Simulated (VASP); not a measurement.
# HfO2 (Fm-3m) in VASP: further runs

The runs below take HfO2 through dielectric tensor, with PBE.

Program: VASP 6.6.1. These are calculated values, not measurements. Logs are shortened: lines on timing, memory, paths and dates and some standing lists are left out, and cuts for length are marked.

### 1 The structure

The structure is cubic, space group Fm-3m (No. 225). Conventional cell: a = 5.115 Å, b = 5.115 Å, c = 5.115 Å, α = 90.00°, β = 90.00°, γ = 90.00°. Around Hf (site symmetry m-3m) lie 8 O at 2.21 Å. Around O (site symmetry -43m) lie 4 Hf at 2.21 Å.

Measurements of this composition are mostly on another form, of space group No. 14.

### 2 Dielectric tensor, PBE

INCAR

```
ALGO = Normal ; EDIFF = 1E-8
ENCUT = 400 ; GGA = PE
ISIF = 2 ; ISMEAR = 0
LASPH = T ; LCHARG = F
LEPSILON = T ; LREAL = F
LWAVE = F ; NELM = 100
PREC = Accurate ; SIGMA = 0.01
```

KPOINTS

```
k-points
0
Gamma
  7 7 7
```

POSCAR

```
HfO2
1.0
    0.0000000000      2.5575000000      2.5575000000
    2.5575000000      0.0000000000      2.5575000000
    2.5575000000      2.5575000000      0.0000000000
Hf O
1 2
Direct
    0.0000000000      0.0000000000      0.0000000000
    0.7500000000      0.7500000000      0.7500000000
    0.2500000000      0.2500000000      0.2500000000
```

Potentials or basis: VASP PAW PBE potentials, release 64 (Hf_pv, O).

The run is started by

```bash
$ cat potpaw_PBE.64/Hf_pv/POTCAR potpaw_PBE.64/O/POTCAR > POTCAR
$ mpirun -np 1 vasp_std > vasp.out
```

OUTCAR:

```text
EDIFF = 1E-8
   ENCUT = 400
   GGA = PE
   ISIF = 2
   ISMEAR = 0
   LASPH = T
   LEPSILON = T
   LREAL = F
   NELM = 100
   PREC = Accurate

 Found     20 irreducible k-points:

 Following reciprocal coordinates:
            Coordinates               Weight
  0.000000  0.000000  0.000000      1.000000
  0.142857  0.000000  0.000000      8.000000
  0.285714  0.000000  0.000000      8.000000
  0.428571  0.000000  0.000000      8.000000
  0.142857  0.142857  0.000000      6.000000
  0.285714  0.142857  0.000000     24.000000
   k-points           NKPTS =     20   k-points in BZ     NKDIM =     20   number of bands    NBANDS=     15
   number of dos      NEDOS =    301   number of ions     NIONS =      3
   total plane-waves  NPLWV =  13824
   dimension x,y,z NGX =    24 NGY =   24 NGZ =   24
   dimension x,y,z NGXF=    48 NGYF=   48 NGZF=   48
   ions per type =               1   2
   NGX,Y,Z   is equivalent  to a cutoff of  11.03, 11.03, 11.03 a.u.
   NGXF,Y,Z  is equivalent  to a cutoff of  22.06, 22.06, 22.06 a.u.
 SYSTEM =  unknown system
   PREC   = accura    normal or accurate (medium, high low for compatibility)
   ISTART =      0    job   : 0-new  1-cont  2-samecut
   ICHARG =      2    charge: 1-file 2-atom 10-const
   ISPIN  =      1    spin polarized calculation?
   LNONCOLLINEAR =      F non collinear calculations
   LSORBIT =      F    spin-orbit coupling
   LASPH  =      T    aspherical Exc in radial PAW
   ENCUT  =  400.0 eV  29.40 Ry    5.42 a.u.   5.90  5.90  5.90*2*pi/ulx,y,z
   NELM   =    100;   NELMIN=  2; NELMDL= -5     # of ELM steps
   EDIFF  = 0.1E-07   stopping-criterion for ELM
   LREAL  =      F    real-space projection
   EDIFFG = 0.1E-06   stopping-criterion for IOM
   NSW    =      0    number of steps for IOM
   IBRION =     -1    ionic relax: 0-MD 1-quasi-New 2-CG
   NFREE  =      0    steps in history (QN), initial steepest desc. (CG)
   ISIF   =      2    stress and relaxation
   ISYM   =      2    0-nonsym 1-usesym 2-fastsym
   POTIM  = 0.5000    time-step for ionic-motion
   TEBEG  =    0.0;   TEEND  =   0.0 temperature during run
   PSTRESS=    0.0 pullay stress
   NELECT =      22.0000    total number of electrons
   NUPDOWN=      -1.0000    fix difference up-down
   EMIN   =  10.00;   EMAX   =-10.00  energy-range for DOS
   EFERMI =   0.00;   METHOD = LEGACY
   ISMEAR =     0;   SIGMA  =   0.01  broadening in eV -4-tet -1-fermi 0-gaus
   EFERMI_NEDOS =   21; number of points for ismear=-14 and -15
   IALGO  =     38    algorithm
   IMIX   =      4    mixing-type and parameters
     AMIX     =   0.40;   BMIX     =  1.00
     AMIX_MAG =   1.60;   BMIX_MAG =  1.00
  volume/ion in A,a.u.               =      11.15        75.26
  Fermi-wavevector in a.u.,A,eV,Ry     =   1.423607  2.690227 27.574337  2.026657
  Thomas-Fermi vector in A             =   2.544186
   LORBIT       =      0    0 simple, 1 ext, 2 COOP (PROOUT), +10 PAW based schemes
   GGA     = PE    functional components
   LHFCALC =     F    Hartree Fock is set to
   AEXX    =    0.0000 exact exchange contribution
   IVDW    =     0    specifies the selected vdW correction
   LEPSILON=     T    determine dielectric tensor
   LRPA    =     F    only Hartree local field effects (RPA)
 non-spin polarized calculation
 Gauss-broadening in eV      SIGMA  =   0.01
  energy-cutoff  :      400.00
  volume of cell :       33.46
 maximum number of plane-waves:       620
   NGX = 11   NGY = 11   NGZ = 11

--------------------------------------- Ionic step        1  -------------------------------------------

 number of electron      21.9999984 magnetization

 E-fermi :   4.0855     XC(G=0): -11.6961

 val. band max:        3.9585894253   @ k =  -0.4286   0.4286   0.0000
 cond. band min:       7.8701040134   @ k =   0.0000   0.0000   0.0000
 fundamental gap:      3.9115145881
 Fermi energy:         4.0855036010

 k-point     1 :       0.0000    0.0000    0.0000
  band No.  band energies     occupation
      1     -25.7584      2.00000
      2     -25.7584      2.00000
      3     -25.7584      2.00000
      4     -14.5193      2.00000
      5     -11.6238      2.00000
      6      -1.1377      2.00000
      7      -1.1377      2.00000
      8      -1.1377      2.00000
      9       3.4508      2.00000
     10       3.4508      2.00000
     11       3.4508      2.00000
     12       7.8701      0.00000
     13       7.8701      0.00000
     14       9.6742      0.00000
     15      14.1482      0.00000

 k-point     2 :       0.1429    0.0000    0.0000
  band No.  band energies     occupation
      1     -25.8340      2.00000
      2     -25.7667      2.00000
      3     -25.7667      2.00000
      4     -14.2673      2.00000
      5     -11.8241      2.00000
      6      -0.9499      2.00000
      7      -0.9499      2.00000
      8      -0.6298      2.00000
      9       2.8795      2.00000
     10       3.1149      2.00000
     11       3.1149      2.00000
     12       8.2096      0.00000
     13       8.2096      0.00000
     14      10.4434      0.00000
     15      13.3453      0.00000

 k-point     3 :       0.2857    0.0000    0.0000
  band No.  band energies     occupation
      1     -25.9970      2.00000
      2     -25.7855      2.00000
      3     -25.7855      2.00000
      4     -13.7196      2.00000
      5     -12.1917      2.00000
      6      -0.5154      2.00000
      7      -0.5154      2.00000
      8       0.4606      2.00000
      9       1.8471      2.00000
     10       2.5507      2.00000
     11       2.5507      2.00000
     12       8.6138      0.00000
     13       8.6138      0.00000
     14      10.8724      0.00000
     15      13.1823      0.00000

 k-point     4 :       0.4286    0.0000    0.0000
  band No.  band energies     occupation
      1     -26.1214      2.00000
      2     -25.8004      2.00000
      3     -25.8004      2.00000
      4     -13.3621      2.00000
      5     -12.3317      2.00000
      6      -0.1722      2.00000
      7      -0.1722      2.00000
      8       1.1370      2.00000
      9       1.2713      2.00000
     10       2.2716      2.00000
     11       2.2716      2.00000
     12       8.5928      0.00000
     13       8.5928      0.00000
     14      10.7233      0.00000
     15      13.1680      0.00000

 k-point     5 :       0.1429    0.1429    0.0000
  band No.  band energies     occupation
      1     -25.8400      2.00000
      2     -25.7790      2.00000
      3     -25.7790      2.00000
      4     -14.1795      2.00000
      5     -11.8916      2.00000
      6      -0.9262      2.00000
      7      -0.9262      2.00000
      8      -0.3435      2.00000
      9       1.8983      2.00000
     10       3.4752      2.00000
     11       3.4752      2.00000
     12       8.1147      0.00000
     13       8.3292      0.00000
     14      10.7185      0.00000
     15      13.4086      0.00000

 k-point     6 :       0.2857    0.1429    0.0000
  band No.  band energies     occupation
      1     -25.9596      2.00000
      2     -25.8021      2.00000
      3     -25.8002      2.00000
      4     -13.7078      2.00000
      5     -12.2086      2.00000
      6      -0.5905      2.00000
      7      -0.5805      2.00000
      8       0.6847      2.00000
      9       0.8384      2.00000
     10       3.0668      2.00000
     11       3.1882      2.00000
     12       8.4798      0.00000
     13       8.6214      0.00000
     14      11.2714      0.00000
     15      12.8606      0.00000

 [... further k-points ...]

  FORCE on cell =-STRESS in cart. coord.  units (eV):
  Direction    XX          YY          ZZ          XY          YZ          ZX
  --------------------------------------------------------------------------------------
  -------------------------------------------------------------------------------------
  Total       -2.4988077     -2.4988077     -2.4988077      0.0000000      0.0000000      0.0000000
  in kB     -119.6648199   -119.6648199   -119.6648199      0.0000000      0.0000000      0.0000000
  external PRESSURE =    -119.6648199 kB  Pullay stress =       0.0000000 kB

 VOLUME and BASIS-vectors are now :
 -----------------------------------------------------------------------------
  energy-cutoff  :      400.00
  volume of cell :       33.46
      direct lattice vectors                 reciprocal lattice vectors
     0.000000000  2.557500000  2.557500000    -0.195503421  0.195503421  0.195503421
     2.557500000  0.000000000  2.557500000     0.195503421 -0.195503421  0.195503421
     2.557500000  2.557500000  0.000000000     0.195503421  0.195503421 -0.195503421

 POSITION                                       TOTAL-FORCE (eV/Angst)
 -----------------------------------------------------------------------------------
      0.00000      0.00000      0.00000         0.000000     -0.000000      0.000000
      3.83625      3.83625      3.83625        -0.000000     -0.000000     -0.000000
      1.27875      1.27875      1.27875        -0.000000      0.000000      0.000000
 -----------------------------------------------------------------------------------
    total drift:                               -0.000000      0.000000      0.000000

  FREE ENERGIE OF THE ION-ELECTRON SYSTEM (eV)
  ---------------------------------------------------
  free  energy   TOTEN  =       -30.2690386763 eV

  energy  without entropy=      -30.2690386763  energy(sigma->0) =      -30.26903868

 HEAD OF MICROSCOPIC STATIC DIELECTRIC TENSOR (INDEPENDENT PARTICLE, excluding Hartree and local field effects)
 ------------------------------------------------------
           5.380255    -0.000000    -0.000000
          -0.000000     5.380255     0.000000
          -0.000000     0.000000     5.380255
 ------------------------------------------------------

 Free energy of the ion-electron system (eV)
  ---------------------------------------------------
  ---------------------------------------------------
  free energy    TOTEN  =        -0.42161915 eV

  energy without entropy =       -0.42161915

------------------------ aborting loop because EDIFF is reached ----------------------------------------

--------------------------------------- Ionic step        2  -------------------------------------------

------------------------ aborting loop because EDIFF is reached ----------------------------------------

--------------------------------------- Ionic step        3  -------------------------------------------

 Free energy of the ion-electron system (eV)
  ---------------------------------------------------
  ---------------------------------------------------
  free energy    TOTEN  =        -0.42161909 eV

  energy without entropy =       -0.42161909

------------------------ aborting loop because EDIFF is reached ----------------------------------------

 PIEZOELECTRIC TENSOR FIELD DIRECTION 3  (e Angst)
 -----------------------------------------------------------------------------
     0.00005  0.00000 -0.00000           ( -0.00001  0.00000 -0.00000)
     0.00000  0.00005  0.00000           (  0.00000 -0.00001  0.00000)
    -0.00000 -0.00000 -0.00053           ( -0.00000  0.00000 -0.00000)

 PIEZOELECTRIC TENSOR FIELD DIRECTION 3  (C/m^2)
 -----------------------------------------------------------------------------
     0.00002  0.00000 -0.00000
     0.00000  0.00002  0.00000
    -0.00000 -0.00000 -0.00025

 MACROSCOPIC STATIC DIELECTRIC TENSOR (including local field effects in DFT)
 ------------------------------------------------------
           5.258193     0.000000    -0.000000
           0.000000     5.258193    -0.000000
           0.000000     0.000000     5.258193
 ------------------------------------------------------

 PIEZOELECTRIC TENSOR (including local field effects)  for field in x, y, z        (e  Angst)
          XX          YY          ZZ          XY          YZ          ZX
  --------------------------------------------------------------------------------
  x     0.00000     0.00000     0.00000     0.00000     0.00000     0.00000
  y     0.00000     0.00000     0.00000     0.00000     0.00000     0.00000
  z     0.00000     0.00000     0.00000     0.00000     0.00000     0.00000

 PIEZOELECTRIC TENSOR (including local field effects)  for field in x, y, z        (C/m^2)
          XX          YY          ZZ          XY          YZ          ZX
  --------------------------------------------------------------------------------
  x     0.00000     0.00000     0.00000     0.00000     0.00000     0.00000
  y     0.00000     0.00000     0.00000     0.00000     0.00000     0.00000
  z     0.00000     0.00000     0.00000     0.00000     0.00000     0.00000

 BORN EFFECTIVE CHARGES (including local field effects) (in |e|, cummulative output)
 ---------------------------------------------------------------------------------
 ion    1
    1     5.49972     0.00000     0.00000
    2     0.00000     5.49972     0.00000
    3     0.00000     0.00000     5.49972
 ion    2
    1    -2.74986     0.00000     0.00000
    2     0.00000    -2.74986     0.00000
    3     0.00000     0.00000    -2.74986
 ion    3
    1    -2.74986     0.00000     0.00000
    2     0.00000    -2.74986     0.00000
    3     0.00000     0.00000    -2.74986
```

Run time: 36 s. Hardware: 1 thread of Intel Xeon 6975P-C (Granite Rapids), shared host; peak memory 0.16 GiB.

These settings aren't checked as converged: the numbers below hold their error.

Results:

```
Band gap on the k mesh                  : 3.91 eV, indirect (least direct gap 4.08 eV)
Electronic dielectric tensor (diagonal) : 5.26
Born charges (mean of the diagonal)     : Hf +5.50; O -2.75 e
```

Caveat: the cutoff is under 1.25 times the usual one of these potentials, so pressure, stress and relaxed cells hold a basis-set (Pulay) error; spin-orbit coupling is left out, which moves the levels of the heavy elements; an odd mesh through Γ misses points on the zone boundary, where band edges often lie.

### 3 Dielectric tensor, PBE

Edit INCAR of step 2 so:

```diff
@@ -1,3 +1,3 @@
 ALGO = Normal ; EDIFF = 1E-8
-ENCUT = 400 ; GGA = PE
+ENCUT = 600 ; GGA = PE
 ISIF = 2 ; ISMEAR = 0
```

KPOINTS

```
k-points
0
Gamma
  6 6 6
```

POSCAR is that of step 2.

Potentials or basis: VASP PAW PBE potentials, release 64 (Hf_pv, O).

The run is started by

```bash
$ cat potpaw_PBE.64/Hf_pv/POTCAR potpaw_PBE.64/O/POTCAR > POTCAR
$ mpirun -np 1 vasp_std > vasp.out
```

OUTCAR:

```text
EDIFF = 1E-8
   ENCUT = 600
   GGA = PE
   ISIF = 2
   ISMEAR = 0
   LASPH = T
   LEPSILON = T
   LREAL = F
   NELM = 100
   PREC = Accurate

 Found     16 irreducible k-points:

 Following reciprocal coordinates:
            Coordinates               Weight
  0.000000  0.000000  0.000000      1.000000
  0.166667  0.000000  0.000000      8.000000
  0.333333  0.000000  0.000000      8.000000
  0.500000  0.000000  0.000000      4.000000
  0.166667  0.166667  0.000000      6.000000
  0.333333  0.166667  0.000000     24.000000
   k-points           NKPTS =     16   k-points in BZ     NKDIM =     16   number of bands    NBANDS=     15
   number of dos      NEDOS =    301   number of ions     NIONS =      3
   total plane-waves  NPLWV =  27000
   dimension x,y,z NGX =    30 NGY =   30 NGZ =   30
   dimension x,y,z NGXF=    60 NGYF=   60 NGZF=   60
   ions per type =               1   2
   NGX,Y,Z   is equivalent  to a cutoff of  13.79, 13.79, 13.79 a.u.
   NGXF,Y,Z  is equivalent  to a cutoff of  27.58, 27.58, 27.58 a.u.
 SYSTEM =  unknown system
   PREC   = accura    normal or accurate (medium, high low for compatibility)
   ISTART =      0    job   : 0-new  1-cont  2-samecut
   ICHARG =      2    charge: 1-file 2-atom 10-const
   ISPIN  =      1    spin polarized calculation?
   LNONCOLLINEAR =      F non collinear calculations
   LSORBIT =      F    spin-orbit coupling
   LASPH  =      T    aspherical Exc in radial PAW
   ENCUT  =  600.0 eV  44.10 Ry    6.64 a.u.   7.22  7.22  7.22*2*pi/ulx,y,z
   NELM   =    100;   NELMIN=  2; NELMDL= -5     # of ELM steps
[... 223 lines left out ...]

 PIEZOELECTRIC TENSOR FIELD DIRECTION 3  (e Angst)
 -----------------------------------------------------------------------------
     0.00009  0.00000  0.00000           ( -0.00001  0.00000  0.00000)
     0.00000  0.00009  0.00000           (  0.00000 -0.00001  0.00000)
     0.00000  0.00000 -0.00058           (  0.00000  0.00000 -0.00000)

 PIEZOELECTRIC TENSOR FIELD DIRECTION 3  (C/m^2)
 -----------------------------------------------------------------------------
     0.00004  0.00000  0.00000
     0.00000  0.00004  0.00000
     0.00000  0.00000 -0.00028

 MACROSCOPIC STATIC DIELECTRIC TENSOR (including local field effects in DFT)
 ------------------------------------------------------
           5.273589     0.000000     0.000000
           0.000000     5.273589    -0.000000
           0.000000     0.000000     5.273589
 ------------------------------------------------------

 PIEZOELECTRIC TENSOR (including local field effects)  for field in x, y, z        (e  Angst)
          XX          YY          ZZ          XY          YZ          ZX
  --------------------------------------------------------------------------------
  x     0.00000     0.00000     0.00000     0.00000     0.00000     0.00000
  y     0.00000     0.00000     0.00000     0.00000     0.00000     0.00000
  z     0.00000     0.00000     0.00000     0.00000     0.00000     0.00000

 PIEZOELECTRIC TENSOR (including local field effects)  for field in x, y, z        (C/m^2)
          XX          YY          ZZ          XY          YZ          ZX
  --------------------------------------------------------------------------------
  x     0.00000     0.00000     0.00000     0.00000     0.00000     0.00000
  y     0.00000     0.00000     0.00000     0.00000     0.00000     0.00000
  z     0.00000     0.00000     0.00000     0.00000     0.00000     0.00000

 BORN EFFECTIVE CHARGES (including local field effects) (in |e|, cummulative output)
 ---------------------------------------------------------------------------------
 ion    1
    1     5.50935     0.00000     0.00000
    2     0.00000     5.50935     0.00000
    3     0.00000     0.00000     5.50935
 ion    2
    1    -2.75468     0.00000     0.00000
    2     0.00000    -2.75468     0.00000
    3     0.00000     0.00000    -2.75468
 ion    3
    1    -2.75468     0.00000     0.00000
    2     0.00000    -2.75468     0.00000
    3     0.00000     0.00000    -2.75468
```

Wall time 76 s (1 thread of Intel Xeon 6975P-C (Granite Rapids), shared host); peak memory 0.21 GiB.

The run converged, but some of its settings lie outside the range that counts as converged, so its numbers aren't taken as properties of the crystal.

What came out:

| Quantity | Value |
| --- | --- |
| Band gap on the k mesh | 3.73 eV, direct |
| Electronic dielectric tensor (diagonal) | 5.27 |
| Born charges (mean of the diagonal) | Hf +5.51; O -2.75 e |

Caveat: spin-orbit coupling is left out, which moves the levels of the heavy elements.

(Continued in part 2 of 3.)
